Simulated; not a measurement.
A run of the program:

File input.yaml:

```yaml
crystal:
  lattice:
    - [0.0, 2.9, 2.9]
    - [2.9, 0.0, 2.9]
    - [2.9, 2.9, 0.0]
  atoms:
    - { symbol: Sn, position: [0.5, 0.5, 0.5] }
    - { symbol: S, position: [0.0, 0.0, 0.0] }
hamiltonian:
  xc: rpbe
  pseudopotentials: { kind: paw_fr }
magnetization:
  noncollinear: true
  spin_orbit: true
kpoints:
  mp_grid: { grid: [8, 8, 8] }
scf:
  occupations: { method: tetrahedron }
output:
  forces: true
  stress: true
relax:
  f_tol: 0.01
  max_steps: 40
  cell: { stress_tol: 0.05 }
```

Potentials or basis: built-in PAW.

Run with:

```bash
$ dft run input.yaml --threads 1 --pin off --max-ram 2560MiB --backend cpu --events-out ev --progress --plain --runs-dir out
```

Hardware: 1 thread of Arm Neoverse V2, on a shared host.

Problem. How long does it take, and how much memory?

Solution. Run time: 29 s on 1 thread of Arm Neoverse V2, with other jobs on the host, peak memory 0.44 GiB. Counts: scf iterations 35, plane waves 965, k points 29, bands 28, ion steps 5.
